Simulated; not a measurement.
Crystal: NiPt.

```
Pt Ni
1.0
     1.35360    0.78150    4.22965
    -1.35360    0.78150    4.22965
     0.00000   -1.56300    4.22965
Pt Ni
1 1
Direct
  0.50000 0.50000 0.50000
  0.00000 0.00000 0.00000
```

The cell comes from a database or a generator and needn't be the stable form of this composition.

Base run:

* Program: an electronic-structure code
* Functional: PBEsol
* Potentials or basis: built-in PAW
* Cutoff: 420 eV (not typed: the program's choice for these potentials)
* k mesh: 10 × 10 × 10
* Occupations: fermi-dirac, width 0.05 eV
* Spin: collinear spin, ferromagnetic start
* Starting moments: [0.0, 1.0] μB
* Fixed moment: 1 μB

Its results: pressure -7.1 GPa; site moments Pt +0.23; Ni +0.80 μB.

**Question.** The run is repeated on the same cell with these changes: fixed moment from 1 μB to 0.2 μB; moments at the start from [0.0, 1.0] to [0.0, 0.2]. What comes out?

**Answer.** Pressure -8.4 GPa; site moments Pt +0.00; Ni +0.21 μB.

Caveats: the total moment is fixed, so each spin has its own Fermi level; the PAW data sets come from PBE, with cores solved anew for the run's functional, which leaves a small shift of forces and pressure; the thresholds are loose for stress.

Cost: of two timed runs behind this (PBEsol single point; inputs of 2 atoms), the shorter needed 4.5 s of wall time and the longer 5.1 s, on 2 threads of AMD EPYC 7R13 (Zen 3). Launch command: `dft run input.yaml --threads 2 --pin off --max-ram 5632MiB --backend cpu --events-out ev --progress --plain --runs-dir out`. The hosts were shared with other jobs. The program was a development build.
